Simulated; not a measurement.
Crystal: ZrO2.

```
Zr O
1.0
     5.14870    0.00000    0.00000
     0.00000    5.20230    0.00000
    -0.84776    0.00000    5.25516
Zr O
4 8
Direct
  0.27620 0.46030 0.70900
  0.72380 0.96030 0.79100
  0.72380 0.53970 0.29100
  0.27620 0.03970 0.20900
  0.06940 0.16850 0.84630
  0.93060 0.66850 0.65370
  0.93060 0.83150 0.15370
  0.06940 0.33150 0.34630
  0.44900 0.74410 0.97920
  0.55100 0.24410 0.52080
  0.55100 0.25590 0.02080
  0.44900 0.75590 0.47920
```

Base run:

| Item | Value |
| --- | --- |
| Program | unnamed code |
| Functional | r2SCAN |
| Potentials or basis | built-in PAW |
| Cutoff | 500 eV (not typed: the program's choice for these potentials) |
| k mesh | 5 × 5 × 5 |
| Occupations | fermi-dirac, width 0.05 eV |
| Spin | no spin polarisation |

Its results: band gap on the k mesh 4.18 eV, indirect (least direct gap 4.23 eV); pressure 1.4 GPa; largest force 0.119 eV/Å.

After a change of settings the same cell gave: band gap on the k mesh 3.73 eV, indirect (least direct gap 3.79 eV); pressure 8.1 GPa; largest force 0.148 eV/Å. Which change was it?
A. functional from r2SCAN to PBE; cutoff from 500 eV (not typed: the program's choice for these potentials) to 420 eV (not typed: the program's choice for these potentials); occupations from fermi-dirac, width 0.05 eV to gaussian, width 0.011 eV
B. functional from r2SCAN to revPBE; cutoff from 500 eV (not typed: the program's choice for these potentials) to 420 eV (not typed: the program's choice for these potentials)
C. functional from r2SCAN to BLYP; cutoff from 500 eV (not typed: the program's choice for these potentials) to 420 eV (not typed: the program's choice for these potentials)
D. functional from r2SCAN to PBE; cutoff from 500 eV (not typed: the program's choice for these potentials) to 420 eV (not typed: the program's choice for these potentials)

B.

r2SCAN gives the wider gap, since meta-GGAs in the generalised Kohn-Sham scheme recover part of the derivative discontinuity.

Caveats: the PAW data sets come from PBE, with cores solved anew for the run's functional, which leaves a small shift of forces and pressure.

Wall time of the runs with 12 atoms in the input: PBE single point (4 runs), 6.8 to 10 s each; PBE band structure, 21 s; BLYP band structure, 23 s; revPBE band structure, 23 s; r2SCAN band structure, 51 s. They ran on 4 threads of Intel Xeon at 2.7 GHz. Launch command: `dft run input.yaml --threads 4 --pin off --max-ram 11264MiB --backend cpu --events-out ev --progress --plain --runs-dir out`. The times give a sense of scale, and aren't a controlled comparison. The hosts were shared, and the program was a development build.
